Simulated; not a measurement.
**CsLiBr$_{2}$: from a migration barrier to a jump rate**

The calculation used DFT PBE, scalar-relativistic, plane waves, PAW. Cutoff 420 eV, Γ-centred 4×4×2 k-points, Gaussian smearing of 0.05 eV. No spin polarisation.

In a supercell of 16 sites an atom of Li jumps into a neighbouring Li vacancy, a = 4.07 Å from site to site in the perfect crystal, in a neutral cell. The half-way point, relaxed in its symmetry, lies 1.090 eV above the relaxed vacancy. Take it as the barrier; the order of the saddle wasn't checked, and the cell is small.

With an assumed attempt frequency of 10¹³ s⁻¹, how often does the jump happen, and how fast does the vacancy diffuse?

Transition-state theory gives Γ = ν exp(−E/k_BT), and one such jump direction contributes Γa²/6 to the vacancy's diffusion coefficient averaged over directions:

| T (K) | E/k_BT | Γ (1/s) | Γa²/6 (cm²/s) |
| --- | --- | --- | --- |
| 300 | 42.2 | 4.9 × 10^-6 | 1.3 × 10^-21 |
| 600 | 21.1 | 7.0 × 10^3 | 1.9 × 10^-12 |
| 1000 | 12.6 | 3.2 × 10^7 | 8.9 × 10^-9 |
| 1500 | 8.4 | 2.2 × 10^9 | 6.0 × 10^-7 |

The rate reaches one jump a second at T = E/(k_B ln 10¹³) = 423 K. The number of equivalent jumps multiplies D if they link up through the crystal; a hop between two sites alone gives no long-range diffusion, which then waits on a higher barrier. In either case the atoms' own diffusion carries the vacancy concentration and a correlation factor besides. Rows above the melting point are formal, and so are rows where E/k_BT falls under about 3, since the theory needs rare jumps.

How much does an error of 0.1 eV in the barrier matter?

It multiplies the rate by exp(0.1 eV/k_BT): 48 at 300 K and 3.2 at 1000 K, more than the usual doubt about ν at low temperature.

Cost: 2 runs of about 11 core-minutes in all, on Arm Neoverse V2 (shared hosts).